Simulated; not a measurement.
Which metal conducts best in a thin wire?

Plane-wave DFT, PBE, scalar-relativistic PAW potentials, cutoff 420 eV, no spin-orbit coupling; no spin polarisation. Relaxed crystals; Boltzmann transport at 300 K with one relaxation time τ for all states, on bands interpolated from the mesh shown (Fermi–Dirac smearing 0.15 eV in the self-consistent run).

| metal | k mesh | σ/τ xx, yy, zz (10²⁰ Ω⁻¹ m⁻¹ s⁻¹) | N(E_F) (states eV⁻¹ nm⁻³, both spins) |
| --- | --- | --- | --- |
| ZrS (Fm-3m) | 14×14×14 | 15.79, 15.79, 15.79 | 37.5 |
| TiAl (P4/mmm) | 14×14×10 | 5.06, 5.06, 4.10 | 54.6 |
| Ti₃AlC₂ (P6_3/mmc) | 12×12×2 | 2.93, 2.93, 0.53 | 24.9 |
| TaRu (Pm-3m) | 14×14×14 | 7.86, 7.86, 7.86 | 114.2 |
| W (Im-3m) | 20×20×20 | 11.43, 11.43, 11.43 | 26.8 |
| Au (Fm-3m) | 20×20×20 | 15.58, 15.58, 15.58 | 16.2 |

**Question.** Get the Fermi velocity and ρλ of each, along its best-conducting axis, without knowing τ.

**Answer.** The trace of σ/τ is e²N(E_F)⟨v²⟩, which gives the root mean square velocity. With ρ = 1/((σ/τ)τ) and λ = vτ the time drops out: ρλ = v/(σ/τ).
```tsv
metal	v (10⁵ m/s)	ρλ (10⁻¹⁶ Ω m²)
TaRu (Pm-3m)	3.59	4.6
ZrS (Fm-3m)	8.88	5.6
W (Im-3m)	8.93	7.8
TiAl (P4/mmm)	4.03	8.0
Au (Fm-3m)	13.40	8.6
Ti₃AlC₂ (P6_3/mmc)	4.01	13.7
```

ρλ measures the inverse of the Fermi surface's area in k space (1/(ρλ) = e²S_F/(12π³ħ) for an isotropic metal), not the velocity: slow d electrons on a large surface can match fast s electrons. Copper's value in the literature is about 6.7×10⁻¹⁶ Ω m².

**Question.** How much resistivity do surfaces and grain boundaries add in a square wire 10 nm wide, with diffuse surfaces, grains as wide as the wire and a reflection coefficient of 0.3?

**Answer.** In the common approximations to Fuchs–Sondheimer and Mayadas–Shatzkes, Δρ = ρλ [3(1 − p)/(4d) + 3R/(2D(1 − R))], with specularity p = 0, R = 0.3, and width d and grain size D both 10 nm, so Δρ = ρλ × 1.39×10⁸ m⁻¹: TaRu (Pm-3m) 6.4 μΩ cm, ZrS (Fm-3m) 7.8 μΩ cm, W (Im-3m) 10.9 μΩ cm, TiAl (P4/mmm) 11.1 μΩ cm, Au (Fm-3m) 12.0 μΩ cm, Ti₃AlC₂ (P6_3/mmc) 19.0 μΩ cm. The rise is smallest in TaRu (Pm-3m). The wire's resistivity is this plus the bulk value, which needs phonon and disorder scattering and wasn't computed, so a small ρλ is needed but not enough: a wire metal must also be stable, stay ordered and resist electromigration and oxidation. One τ for all states gives, as a rule, a lower ρλ than one λ would, by some tens of per cent where velocities vary over the Fermi surface, which flatters d metals against copper, and the values hang on the mesh; the best axis of an anisotropic metal needs oriented grains, and the mean velocity understates λ along it.

Spin-orbit coupling, left out, matters for the members with heavy elements.

Cost: about 110 core-minutes for the runs cited, on Arm Neoverse V1, AMD EPYC 7R43 (Zen 3), Intel Xeon Processor @ 2.50GHz (Skylake/Cascade Lake) (shared hosts).